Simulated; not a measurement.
Space group P4/mmm (No. 123). a = 3.948 Å, b = 3.948 Å, c = 4.229 Å, α = 90.00°, β = 90.00°, γ = 90.00°
```csv
atom,site,symmetry,x,y,z
Ba,1a,4/mmm,0.0000,0.0000,0.0000
Fe,1d,4/mmm,0.5000,0.5000,0.5000
O,2e,mmm.,0.5000,0.0000,0.5000
F,1c,4/mmm,0.5000,0.5000,0.0000
```

Equation of state of this BaFeO$_{2}$F structure (not necessarily the ground state), with shape and atoms relaxed at each volume where symmetry leaves them free. It has no gap at any of these volumes. The calculation used DFT r2SCAN, scalar-relativistic, plane waves, PAW.

Settings: cutoff 500 eV, Γ-centred mesh 10×10×8 on the computed 5-atom cell, Gaussian smearing of 0.10 eV; collinear spin.

```tsv
V (Å³/atom)	E − E(largest V) (meV/atom)	P (GPa)
12.392	3.73	8.70
12.788	-12.21	4.16
13.183	-17.16	0.01
13.579	-12.68	-3.56
13.974	0.00	-6.63
```

Q: Fit a third-order Birch–Murnaghan equation to E(V).

A: V0 = 13.18 Å³/atom, B0 = 128 GPa, B0' = 3.9.

The state reached may not be the lowest one. Spin-orbit coupling is left out, which matters for the bands of heavy elements. The cell holds one magnetic atom, so it can only be ferromagnetic; an antiferromagnetic order may lie lower.

Wall time of the runs with 5 atoms in the input, where recorded: r2SCAN fixed-volume relaxation (7 runs), 60 s to 2.9 min each; r2SCAN cell relaxation, 4.7 min. They ran on 2 threads of Arm Neoverse V1 or virtual AMD Turin (Zen 5). Each time covers all that its run computed. The hosts were shared, so the times are rough. The program was a development build.
